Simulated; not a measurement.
The system is SiO2.

```
Si O
1.0
     4.91656    0.00000    0.00000
    -2.45828    4.25786    0.00000
     0.00000    0.00000    5.43163
Si O
3 6
Cartesian
  2.3049 0.0000 3.6211
  1.3058 2.2618 0.0000
  -1.1524 1.9961 1.8105
  3.2409 0.6154 2.4561
  2.7632 2.4989 0.6455
  1.3708 1.1435 4.2666
  0.3049 1.7589 1.1650
  0.7826 3.6424 4.7861
  -1.0875 3.1144 2.9756
```

The cell comes from a database or a generator and needn't be the stable form of this composition.

Base run:

| Item | Value |
| --- | --- |
| Program | unnamed code |
| Functional | PBE |
| Potentials or basis | built-in PAW |
| Cutoff | 300 eV |
| Density cutoff | 1200 eV |
| k mesh | 6 × 6 × 5 |
| Occupations | fermi-dirac, width 0.05 eV |
| Spin | no spin polarisation |

Its results: band gap on the k mesh 5.88 eV, indirect (least direct gap 6.19 eV); pressure 5.3 GPa; largest force 0.290 eV/Å.

The run is repeated on the same cell with these changes: functional from PBE to RPBE; cutoff from 300 eV to 420 eV (not typed: the program's choice for these potentials). What comes out?

Band gap on the k mesh 6.18 eV, indirect (least direct gap 6.47 eV); pressure 9.0 GPa; largest force 0.409 eV/Å.

RPBE binds less tightly than PBE, so the same cell stands under more pressure.

Caveats: odd divisions of the mesh miss points on the zone boundary, where band edges often lie, so the gap on the mesh can be too wide (some runs); the pressure holds a Pulay correction of +22.9 GPa for the finite cutoff (some runs); the cutoff lies under the one recommended for these potentials (some runs); the PAW data sets come from PBE, with cores solved anew for the run's functional, which leaves a small shift of forces and pressure (some runs).

Wall-clock times with 9 atoms in the input: PBE single point, 1.8 s; RPBE band structure, 15 s. They ran on 4 threads of Arm Neoverse V1. Launch command: `dft run input.yaml --threads 4 --pin off --max-ram 11264MiB --backend cpu --events-out ev --progress --plain --runs-dir out`. Each time covers all that its run computed. The hosts were shared with other jobs. The program was a development build.
